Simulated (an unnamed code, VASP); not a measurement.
One calculation of HgS, two programs

```
Hg S
1.0
     0.00000    2.79076    2.79076
     2.79076    0.00000    2.79076
     2.79076    2.79076    0.00000
Hg S
1 1
Cartesian
  0.0000 0.0000 0.0000
  2.7908 2.7908 2.7908
```

Measurements of this composition are mostly on another form, of space group No. 152.

Alike in both runs: task relaxation of cell and atoms; functional PBEsol; k mesh 14 × 14 × 14; occupations gaussian, width 0.1 eV; no spin polarisation.

|  | VASP | unnamed code |
| --- | --- | --- |
| version | VASP 6.6.1 | unnamed code |
| potentials or method | VASP PAW PBE potentials, release 64 (Hg, S) | scalar-relativistic, plane waves, PAW |
| plane-wave cutoff (eV) | 600 | 420 |
| valence electrons in the cell | 18 | 26 |

VASP gave:

```
gap on the k mesh at the Fermi level, each at its own relaxed structure (eV) : none
relaxed volume (Å³/atom)                                                     : 20.41
relaxed cell length with the largest relative difference (Å)                 : 3.865
energy change over the relaxation (meV/atom)                                 : -19
```

Problem. Estimate the unnamed code's values.

Solution. gap on the k mesh at the Fermi level, each at its own relaxed structure (eV): none; relaxed volume (Å³/atom): 20.26; relaxed cell length with the largest relative difference (Å): 3.855; energy change over the relaxation (meV/atom): -24.

A gap of «none» marks a metal or a gap that the smearing closes. The two sets of potentials don't hold the same shells in valence.

Caveats: the PAW data sets were made with another functional, which shifts forces and pressure a little (VASP). The runs have no spin-orbit coupling, so splittings on Hg are missing.

Cost of the runs:

|  | VASP | unnamed code |
| --- | --- | --- |
| wall time | not given | 12 s |
| run on | 1 core | 1 thread |
| processor | Intel Xeon Platinum 8488C (Sapphire Rapids) | Intel Xeon Platinum 8559C (Emerald Rapids) |
| launch command | `mpirun -np 1 vasp_std > vasp.out` | `dft run input.yaml --threads 1 --pin off --max-ram 4096MiB --backend cpu --events-out ev --progress --plain --runs-dir out` |

Each run was timed once on a host shared with other jobs, which can slow it. The unnamed code's time covers its whole relaxation, of 6 steps. The unnamed code was a development build. These times show the scale of the cost.
